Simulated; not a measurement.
**EuSi (Cmcm): majority and minority states**

```
CELL_PARAMETERS angstrom
2.30182 -5.54670 0.00000
2.30182 5.54670 0.00000
0.00000 0.00000 3.94655
ATOMIC_POSITIONS crystal
Eu 0.14181 0.85819 0.75000
Eu 0.85819 0.14181 0.25000
Si 0.43493 0.56507 0.75000
Si 0.56507 0.43493 0.25000
```

The source of the geometry is a structure from the Materials Project; atoms and cell stay fixed.

Settings: PBE, 7×7×7 k mesh, Fermi–Dirac smearing of 0.05 eV. LAPW is all-electron LAPW. Site moments are integrated in spheres about the atoms. Start moments (μB): Eu1 7, Eu2 7. DFT+U (Dudarev's form): U = 6.0 eV on Eu f.

Problem. Give the density of states by spin, smoothed by a Gaussian of 0.15 eV.

Solution. 
```
E − E_F (eV)  majority (states/eV/cell)  minority (states/eV/cell)
       -7.00                       0.38                       0.25
       -6.60                       0.30                       0.36
       -6.20                       0.25                       0.25
       -5.80                       0.40                       0.28
       -5.40                       0.67                       0.57
       -5.00                       0.44                       0.55
       -4.60                       0.05                       0.23
       -4.20                       0.02                       0.01
       -3.80                       0.33                       0.03
       -3.40                       1.11                       0.35
       -3.00                       1.23                       1.16
       -2.60                       1.99                       1.09
       -2.20                      10.61                       1.42
       -1.80                      23.19                       0.94
       -1.40                       2.72                       1.26
       -1.00                       2.04                       1.47
       -0.60                       1.17                       1.15
       -0.20                       0.90                       0.66
        0.20                       1.19                       0.47
        0.60                       1.32                       0.67
        1.00                       1.18                       1.48
        1.40                       0.93                       1.38
        1.80                       0.69                       1.22
        2.20                       1.31                       0.82
        2.60                       1.59                       1.06
        3.00                       2.15                       1.40
        3.40                       2.08                       1.78
        3.80                       2.12                       1.96
        4.20                       1.90                       1.73
```
Site moments (μB): Eu1 7.10, Eu2 7.10, Si3 -0.05, Si4 -0.05. Cell moment 14.34 μB.

Löwdin populations of d and f shells (filled inner shells left out):

```
 shell    up  down
Eu1 5d  0.92  0.68
Eu1 4f  6.95  0.01
Eu2 5d  0.92  0.68
Eu2 4f  6.95  0.01
```

Further occupied bands lie below the window, the nearest with its top at -7.8 eV.

Spin–orbit coupling is left out although heavy atoms are present. With open f shells a run can end in a state that isn't the lowest. The magnetic state is the one that this cell and start allow. It needn't be the compound's measured order, which may need a larger cell or be absent.

Run time: the run behind this (4 atoms in its input) took 80 s (wall time) on 2 threads of Arm Neoverse V2, with a peak memory of 1.2 GiB. Launch command: `dft run input.yaml --threads 2 --pin off --max-ram 6144MiB --backend cpu --events-out ev --progress --plain --runs-dir out`. The host was shared, so the time is rough. The program was a development build.
